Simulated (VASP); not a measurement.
# GaAgS2 (Cc) in VASP: further runs

Aim: see how the results for GaAgS2 move with the level of theory and the settings. Levels: LDA, PBE+TS, MS2, RPBE. Tasks: relaxation of cell and atoms, single point.

All numbers are computed with VASP 6.6.1; they aren't measurements. Logs are shortened: lines on timing, memory, paths and dates and some standing lists are left out, and cuts for length are marked.

## Step 1: Starting point

It takes space group Cc (No. 9, monoclinic). Conventional cell: a = 8.133 Å, b = 8.134 Å, c = 6.595 Å, α = 90.00°, β = 127.99°, γ = 90.00°. Ag (site symmetry 1) is surrounded by 4 S at 2.55 to 2.56 Å. Ga (site symmetry 1) is surrounded by 4 S at 2.29 Å. Around S (site symmetry 1) lie 2 Ga at 2.29 Å and 2 Ag at 2.55 to 2.56 Å. S (site symmetry 1) has 2 Ga at 2.29 Å and 2 Ag at 2.55 Å as nearest neighbours.

The cell comes from a database or a generator and needn't be the stable form of this composition.

## Step 2: Relaxation of cell and atoms, LDA

INCAR

```
SYSTEM = GaAgS2
PREC = Accurate
ENCUT = 600
EDIFF = 1E-6
ISMEAR = -1
SIGMA = 0.1
LREAL = .False.
LASPH = .True.
NELM = 80
ALGO = Fast
ISIF = 3
LWAVE = .False.
LCHARG = .False.
IBRION = 2
NSW = 40
EDIFFG = -0.005
```

KPOINTS

```
Automatic mesh
0
Gamma
  5 5 5
  0 0 0
```

POSCAR

```
GaAgS2
1.0
    4.0664465683     -4.0671056232      0.0000000000
    4.0664465683      4.0671056232      0.0000000000
   -4.0592258432      0.0000000000      5.1972312823
Ag Ga S
2 2 4
Cartesian
    1.9733541500      3.0669452554      2.6300001097
    4.0029670716     -3.0669452554      0.0313844686
    1.9626433525     -1.0145704077      2.6311848706
    3.9922562741      1.0145704077      0.0325692294
    5.8725663034      1.1818787284      1.3245413659
    0.0915938698     -0.8668768020      3.9386617512
    3.8429533818     -1.1818787284      3.9231570071
    2.1212067914      0.8668768020      1.3400461101
```

Potentials or basis: VASP PAW LDA potentials, release 64 (Ag, Ga_d, S).

Started as:

```
> cat potpaw_LDA.64/Ag/POTCAR potpaw_LDA.64/Ga_d/POTCAR potpaw_LDA.64/S/POTCAR > POTCAR
> mpirun -np 1 vasp_std > vasp.out
```

OUTCAR:

```text
SYSTEM = GaAgS2
   PREC = Accurate
   ENCUT = 600
   EDIFF = 1E-6
   ISMEAR = -1
   LREAL = .False.
   LASPH = .True.
   NELM = 80
   ISIF = 3
   IBRION = 2
   NSW = 40
   EDIFFG = -0.005

 ion  position               nearest neighbor table
   1  0.118  0.872  0.506-   5 2.55   6 2.55   8 2.55   7 2.56
   2  0.872  0.118  0.006-   7 2.55   8 2.55   6 2.55   5 2.56
   3  0.619  0.369  0.506-   5 2.29   8 2.29   6 2.29   7 2.29
   4  0.369  0.619  0.006-   7 2.29   6 2.29   8 2.29   5 2.29
   5  0.704  0.995  0.255-   3 2.29   4 2.29   1 2.55   2 2.56
   6  0.496  0.283  0.758-   4 2.29   3 2.29   1 2.55   2 2.55
   7  0.995  0.704  0.755-   4 2.29   3 2.29   2 2.55   1 2.56
   8  0.283  0.496  0.258-   3 2.29   4 2.29   2 2.55   1 2.55

  LATTYP: Found a base centered monoclinic cell.
 ALAT       =     8.1328931366
 B/A-ratio  =     1.0001620715
 C/A-ratio  =     0.8108532940
 COS(beta)  =    -0.6155394096

  Lattice vectors:

 A1 = (   4.0664465683,  -4.0671056232,   0.0000000000)
 A2 = (   4.0664465683,   4.0671056232,   0.0000000000)
 A3 = (  -4.0592258432,   0.0000000000,   5.1972312823)

Analysis of symmetry for initial positions (statically):
=====================================================================
 Subroutine PRICEL returns:
 Original cell was already a primitive cell.

 Routine SETGRP: Setting up the symmetry group for a
 base centered monoclinic supercell.

 Subroutine GETGRP returns: Found  2 space group operations
 (whereof  1 operations were pure point group operations)
 out of a pool of  4 trial point group operations.

The static configuration has the point symmetry C_1 .
 The point group associated with its full space group is C_1h.

Analysis of symmetry for dynamics (positions and initial velocities):
=====================================================================
 Subroutine PRICEL returns:
 Original cell was already a primitive cell.

 Routine SETGRP: Setting up the symmetry group for a
 base centered monoclinic supercell.

 Subroutine GETGRP returns: Found  2 space group operations
 (whereof  1 operations were pure point group operations)
 out of a pool of  4 trial point group operations.

The dynamic configuration has the point symmetry C_1 .
 The point group associated with its full space group is C_1h.

 Subroutine INISYM returns: Found  2 space group operations
 (whereof  1 operations are pure point group operations),
 and found     1 'primitive' translations

----------------------------------------------------------------------------------------

                                     Primitive cell

  volume of cell :     171.9106

  direct lattice vectors                    reciprocal lattice vectors
     4.066446568 -4.067105623  0.000000000     0.122957474 -0.122937550  0.096034240
     4.066446568  4.067105623  0.000000000     0.122957474  0.122937550  0.096034240
    -4.059225843  0.000000000  5.197231282     0.000000000  0.000000000  0.192410140

  length of vectors
     5.751289929  5.751289929  6.594583190     0.198632215  0.198632215  0.192410140

  position of ions in fractional coordinates (direct lattice)
     0.118165970  0.872251440  0.506038690
     0.872251440  0.118165970  0.006038690
     0.618734310  0.369276710  0.506266650
     0.369276710  0.618734310  0.006266650
     0.703979970  0.994574520  0.254855190
     0.496080250  0.282936830  0.757838460
     0.994574520  0.703979970  0.754855190
     0.282936830  0.496080250  0.257838460

  ion indices of the primitive-cell ions
   primitive index   ion index
                 1           1
                 2           2
                 3           3
                 4           4
                 5           5
                 6           6
                 7           7
                 8           8

----------------------------------------------------------------------------------------

 KPOINTS: Automatic mesh

Automatic generation of k-mesh.
 Grid dimensions read from file:
 generate k-points for:    5    5    5

 Generating k-lattice:

[... 43 lines left out ...]
   GGA     = CA    functional components
   LHFCALC =     F    Hartree Fock is set to
   AEXX    =    0.0000 exact exchange contribution
   IVDW    =     0    specifies the selected vdW correction
   LEPSILON=     F    determine dielectric tensor
   LRPA    =     F    only Hartree local field effects (RPA)
 conjugate gradient relaxation of ions
 non-spin polarized calculation
 RMM-DIIS sequential band-by-band and
  energy-cutoff  :      600.00
  volume of cell :      171.91
 maximum number of plane-waves:      5780
 NGX is ok and might be reduce to    48
   NGX = 23   NGY = 23   NGZ = 27

--------------------------------------- Ionic step        1  -------------------------------------------

 number of electron      72.0000009 magnetization

 Free energy of the ion-electron system (eV)
  ---------------------------------------------------
  ext. energy  EPLUGINS =         0.00000000
  ---------------------------------------------------
  free energy    TOTEN  =       -37.44650423 eV

  energy without entropy =      -37.44579483  energy(sigma->0) =      -37.44614953

 E-fermi :   4.3374     XC(G=0): -10.0690

 val. band max:        3.7770325448   @ k =   0.0000   0.0000   0.0000
 cond. band min:       4.6722166664   @ k =   0.0000   0.0000   0.0000
 fundamental gap:      0.8951841215
 Fermi energy:         4.3374438973

 k-point     1 :       0.0000    0.0000    0.0000
  band No.  band energies     occupation
      1     -11.2710      2.00000
      2     -11.2689      2.00000
      3     -11.2689      2.00000
      4     -11.0928      2.00000
      5     -11.0756      2.00000
      6     -11.0756      2.00000
[... 1093 lines left out ...]
     42       8.9441      0.00000
     43       9.3767      0.00000

 [... further k-points ...]
[... 5 lines left out ...]
  --------------------------------------------------------------------------------------
  -------------------------------------------------------------------------------------
  Total       -4.4251632     -4.4242912     -3.3469420      0.0000000      0.0000000     -0.0070835
  in kB      -41.2417712    -41.2336447    -31.1929331      0.0000000      0.0000000     -0.0660171
  external PRESSURE =     -37.8894497 kB  Pullay stress =       0.0000000 kB
[... 107 lines left out ...]
  FREE ENERGIE OF THE ION-ELECTRON SYSTEM (eV)
  ---------------------------------------------------
  free  energy   TOTEN  =       -37.5799028118 eV

  energy  without entropy=      -37.5796381710  energy(sigma->0) =      -37.57977049

[... ionic steps 4 to 10 ...]

--------------------------------------- Ionic step       11  -------------------------------------------

 number of electron      71.9999997 magnetization

------------------------ aborting loop because EDIFF is reached ----------------------------------------
[... 79 lines left out ...]
--------------------------------------- Ionic step       13  -------------------------------------------

 number of electron      71.9999997 magnetization

 Free energy of the ion-electron system (eV)
  ---------------------------------------------------
  ext. energy  EPLUGINS =         0.00000000
  ---------------------------------------------------
  free energy    TOTEN  =       -37.61489246 eV

  energy without entropy =      -37.61446178  energy(sigma->0) =      -37.61467712

 E-fermi :   5.1000     XC(G=0): -10.3414

 val. band max:        4.5377102583   @ k =   0.0000   0.0000   0.0000
 cond. band min:       5.4912019042   @ k =   0.0000   0.0000   0.0000
 fundamental gap:      0.9534916460
 Fermi energy:         5.1000233076

 k-point     1 :       0.0000    0.0000    0.0000
  band No.  band energies     occupation
      1     -10.7158      2.00000
      2     -10.7158      2.00000
      3     -10.7125      2.00000
      4     -10.5128      2.00000
      5     -10.4947      2.00000
      6     -10.4947      2.00000
[... 1093 lines left out ...]
     42       9.4837      0.00000
     43       9.8206      0.00000

 [... further k-points ...]
[... 5 lines left out ...]
  --------------------------------------------------------------------------------------
  -------------------------------------------------------------------------------------
  Total        0.0105937      0.0045587      0.0085792      0.0000000      0.0000000     -0.0054102
  in kB        0.1045824      0.0450047      0.0846948      0.0000000      0.0000000     -0.0534106
  external PRESSURE =       0.0780940 kB  Pullay stress =       0.0000000 kB
[... 23 lines left out ...]
  FREE ENERGIE OF THE ION-ELECTRON SYSTEM (eV)
  ---------------------------------------------------
  free  energy   TOTEN  =       -37.6148924571 eV

  energy  without entropy=      -37.6144617808  energy(sigma->0) =      -37.61467712

 reached required accuracy - stopping structural energy minimisation
```

Wall time 42 min (1 thread of AMD EPYC 9R45 (Zen 5), shared host); peak memory 0.46 GiB.

What came out:

```
Free energy                            : -37.6149 eV
Relaxed volume                         : 20.29 Å³/atom
Relaxed cell                           : a = 5.579 Å, b = 5.579 Å, c = 6.534 Å, α = 115.22°, β = 115.22°, γ = 90.00°
Space group after relaxing (to 0.05 Å) : Cc (No. 9)
Energy gained by relaxing              : 21.0 meV/atom
Ionic steps                            : 13
Pressure after relaxing                : 0.0 GPa
Largest force after relaxing           : 0.005 eV/Å
Band gap on the k mesh                 : 0.95 eV, direct
```

Forces on the atoms (eV/Å):
```
Ag  -0.002 -0.005  0.000
Ag  -0.002  0.005  0.000
Ga   0.001 -0.003 -0.001
Ga   0.001  0.003 -0.001
S    0.000  0.001  0.003
S    0.001  0.002 -0.002
S    0.000 -0.001  0.003
S    0.001 -0.002 -0.002
```

The path:
```
step  energy change (eV)  largest force (eV/Å)  pressure (GPa)  volume (Å³)
   1              0.0000                0.3252           -3.79       171.91
   2             -0.1232                0.3980            1.67       159.57
   3             -0.1334                0.3868            0.35       162.07
   4             -0.1566                0.1827            0.24       161.93
   5             -0.1642                0.0204            0.18       161.78
   6             -0.1658                0.0189           -0.09       162.38
   7             -0.1661                0.0200           -0.29       162.78
   8             -0.1671                0.0086           -0.21       162.66
   9             -0.1680                0.0163           -0.09       162.47
  10             -0.1677                0.0485            0.15       162.09
  11             -0.1682                0.0283            0.00       162.33
  12             -0.1683                0.0189            0.00       162.31
  13             -0.1684                0.0049            0.01       162.29
```

Final structure:
```
Ag Ga S
1.0
     3.94497   -3.94511    0.00002
     3.94497    3.94511    0.00002
    -3.93794    0.00000    5.21391
Ag Ga S
2 2 4
Direct
  0.11839 0.87192 0.50621
  0.87192 0.11839 0.00620
  0.61885 0.36941 0.50630
  0.36941 0.61885 0.00630
  0.71311 0.99458 0.25514
  0.49564 0.27409 0.75736
  0.99458 0.71311 0.75514
  0.27409 0.49564 0.25736
```

Levels at points of the mesh, in eV from the valence-band top:
| k point | band 34 | band 35 | band 36 | band 37 | band 38 | band 39 |
| --- | --- | --- | --- | --- | --- | --- |
| (0.00, 0.00, 0.00) | -0.26 | -0.26 | 0.00 | 0.95 | 2.50 | 3.36 |

LDA gaps usually lie below the measured ones, often by a third to a half.

## Step 3: Relaxation of cell and atoms, PBE+TS

INCAR

```
PREC     = Accurate       # precision mode
ENCUT    = 580            # plane-wave cutoff, eV
EDIFF    = 1E-6           # SCF threshold, eV
ISMEAR   = -5             # smearing method
SIGMA    = 0.02           # smearing width, eV
LREAL    = F              # projectors in reciprocal space
LASPH    = T              # aspherical terms in the spheres
NELM     = 60             # most SCF steps
ALGO     = Fast           # electronic algorithm
ISIF     = 3              # what is computed and relaxed
LWAVE    = F              # write WAVECAR
LCHARG   = F              # write CHGCAR
GGA      = PE             # functional
IVDW     = 2              # dispersion correction
IBRION   = 2              # ionic algorithm
NSW      = 40             # ionic steps
EDIFFG   = -0.05          # ionic threshold
NELECT   = 52.1
```

KPOINTS

```
Automatic mesh
0
Gamma
  5 5 5
```

POSCAR

```
GaAgS2
5.7513
    0.707048244449     -0.707162836785      0.000000000000
    0.707048244449      0.707162836785      0.000000000000
   -0.705792750022      0.000000000000      0.903662003773
Ag Ga S
2 2 4
Direct
    0.1181659700      0.8722514400      0.5060386900
    0.8722514400      0.1181659700      0.0060386900
    0.6187343100      0.3692767100      0.5062666500
    0.3692767100      0.6187343100      0.0062666500
    0.7039799700      0.9945745200      0.2548551900
    0.4960802500      0.2829368300      0.7578384600
    0.9945745200      0.7039799700      0.7548551900
    0.2829368300      0.4960802500      0.2578384600
```

Potentials or basis: VASP PAW PBE potentials, release 54 (Ag, Ga, S).

Started as:

```
> cat potpaw_PBE.54/Ag/POTCAR potpaw_PBE.54/Ga/POTCAR potpaw_PBE.54/S/POTCAR > POTCAR
> mpirun -np 1 vasp_std > vasp.out
```

Run time: 11 min. Hardware: 1 thread of AMD EPYC 9R45 (Zen 5), shared host; peak memory 0.5 GiB.

The run converged, but some of its settings lie outside the range that counts as converged (typed here: ISMEAR = -5; SIGMA = 0.02; EDIFFG = -0.05; NELECT = 52.1), so its numbers aren't taken as properties of the crystal.

Results:

| Property | Result |
| --- | --- |
| Free energy | -33.6470 eV |
| Relaxed volume | 22.20 Å³/atom |
| Relaxed cell | a = 5.798 Å, b = 5.798 Å, c = 6.683 Å, α = 115.66°, β = 115.66°, γ = 90.01° |
| Space group after relaxing (to 0.05 Å) | Cc (No. 9) |
| Energy gained by relaxing | 9.4 meV/atom |
| Ionic steps | 5 |
| Largest force after relaxing | 0.039 eV/Å |
| Band gap on the k mesh | none (metal or under the smearing width) |
| Hirshfeld charges | Ag +0.14; Ga +0.23; S -0.21 e |
| Dispersion energy per atom | -0.282 eV |

Caveat: the cell is charged against a uniform background, so pressure and absolute levels hang on convention; atom-pairwise D2, TS and ULG terms overbind metals; pairwise dispersion overbinds metals, which lowers pressure and volume; the relaxation stopped at a loose force limit of 0.05 eV/Å, so its end isn't a converged minimum; tetrahedron occupations give inexact forces and stress in metals.

## Step 4: Single point, MS2

INCAR

```
PREC = Accurate
ENCUT = 520
EDIFF = 1E-6
ISMEAR = 0
SIGMA = 0.1
LREAL = F
LASPH = T
NELM = 60
ALGO = Normal
ISIF = 2
LWAVE = F
LCHARG = T
METAGGA = MS2
LMIXTAU = T
LELF = T
LVHAR = T
```

KPOINTS

```
regular mesh
0
Gamma
  5 5 5
```

POSCAR

```
GaAgS2
1.0
    4.0664465683     -4.0671056232      0.0000000000
    4.0664465683      4.0671056232      0.0000000000
   -4.0592258432      0.0000000000      5.1972312823
Ag Ga S
2 2 4
Cartesian
    1.9733541500      3.0669452554      2.6300001097
    4.0029670716     -3.0669452554      0.0313844686
    1.9626433525     -1.0145704077      2.6311848706
    3.9922562741      1.0145704077      0.0325692294
    5.8725663034      1.1818787284      1.3245413659
    0.0915938698     -0.8668768020      3.9386617512
    3.8429533818     -1.1818787284      3.9231570071
    2.1212067914      0.8668768020      1.3400461101
```

Potentials or basis: VASP PAW PBE potentials, release 64 (Ag, Ga_d, S).

Started as:

```
> cat potpaw_PBE.64/Ag/POTCAR potpaw_PBE.64/Ga_d/POTCAR potpaw_PBE.64/S/POTCAR > POTCAR
> mpirun -np 1 vasp_std > vasp.out
```

Wall time 23 min (1 thread of AMD EPYC 9R45 (Zen 5), shared host); peak memory 0.49 GiB.

The run converged. Its results:

```
Free energy            : -47.8657 eV
Pressure               : -0.6 GPa
Largest force          : 0.058 eV/Å
Band gap on the k mesh : 1.39 eV, direct
```

Forces on the atoms (eV/Å):
```
Ag  -0.017  0.006  0.004
Ag  -0.017 -0.006  0.004
Ga   0.049 -0.026  0.001
Ga   0.049  0.026  0.001
S   -0.052  0.027  0.004
S    0.020  0.046 -0.009
S   -0.052 -0.027  0.004
S    0.020 -0.046 -0.009
```

Stress tensor (GPa, compression positive):
```
-0.64  0.00  0.04
 0.00 -0.66  0.00
 0.04  0.00 -0.44
```

Levels at points of the mesh, in eV from the valence-band top:
| k point | band 32 | band 33 | band 34 | band 35 | band 36 | band 37 | band 38 | band 39 | band 40 | band 41 |
| --- | --- | --- | --- | --- | --- | --- | --- | --- | --- | --- |
| (0.00, 0.00, 0.00) | -1.79 | -1.54 | -0.27 | -0.27 | 0.00 | 1.39 | 2.98 | 3.79 | 5.01 | 5.35 |

Caveat: the PAW data sets were made with another functional, which shifts forces and pressure a little.

## Step 5: Single point, RPBE

INCAR

```
PREC = Accurate
ENCUT = 520
EDIFF = 1E-7
ISMEAR = 0
SIGMA = 0.05
LREAL = False
LASPH = True
NELM = 80
ALGO = Normal
ISIF = 2
LWAVE = False
LCHARG = False
GGA = RP
```

KPOINTS is that of step 4.

POSCAR

```
GaAgS2
1.0
    4.0664465683     -4.0671056232      0.0000000000
    4.0664465683      4.0671056232      0.0000000000
   -4.0592258432      0.0000000000      5.1972312823
Ag Ga S
2 2 4
Direct
    0.1181659700      0.8722514400      0.5060386900
    0.8722514400      0.1181659700      0.0060386900
    0.6187343100      0.3692767100      0.5062666500
    0.3692767100      0.6187343100      0.0062666500
    0.7039799700      0.9945745200      0.2548551900
    0.4960802500      0.2829368300      0.7578384600
    0.9945745200      0.7039799700      0.7548551900
    0.2829368300      0.4960802500      0.2578384600
```

Started as:

```
> cat potpaw_PBE.64/Ag/POTCAR potpaw_PBE.64/Ga_d/POTCAR potpaw_PBE.64/S/POTCAR > POTCAR
> mpirun -np 1 vasp_std > vasp.out
```

Wall time 7.8 min (1 thread of Intel Xeon Platinum 8488C (Sapphire Rapids), shared host); peak memory 0.48 GiB.

Results (log left out):

```yaml
Free_energy: -28.8662 eV
Pressure: 4.4 GPa
Largest_force: 0.146 eV/Å
Band_gap_on_the_k_mesh: 1.23 eV, direct
```

Forces in eV/Å, atoms in the order of the input:
```
Ag  -0.002  0.003  0.003
Ag  -0.002 -0.003  0.003
Ga   0.000  0.002  0.002
Ga   0.000 -0.002  0.002
S    0.102 -0.105  0.000
S   -0.100 -0.093 -0.005
S    0.102  0.105  0.000
S   -0.100  0.093 -0.005
```

Levels at points of the mesh, in eV from the valence-band top:
```csv
k point,band 33,band 34,band 35,band 36,band 37,band 38,band 39,band 40
"(0.00, 0.00, 0.00)",-1.60,-0.28,-0.28,0.00,1.23,2.95,3.56,4.74
```

Caveat: the PAW data sets were made with another functional, which shifts forces and pressure a little.

## Step 6: Summary

```tsv
task	level	potentials or basis	cell	cutoff (eV)	smearing	gap on the mesh (eV)	pressure (GPa)	largest force (eV/Å)
relaxation of cell and atoms	LDA	VASP PAW LDA potentials, release 64 (Ag, Ga_d, S)	relaxed	600	fermi-dirac 0.1 eV	0.95	0.0	-
single point	MS2	VASP PAW PBE potentials, release 64 (Ag, Ga_d, S)	as given	520	gaussian 0.1 eV	1.39	-0.6	0.06
single point	RPBE	VASP PAW PBE potentials, release 64 (Ag, Ga_d, S)	as given	520	gaussian 0.05 eV	1.23	4.4	0.15
```

Alike in all rows: no spin polarisation; k mesh 5 × 5 × 5.

Caveats: the PAW data sets were made with another functional, which shifts forces and pressure a little (some runs).

Absolute energies hang on the potentials; compare differences alone.
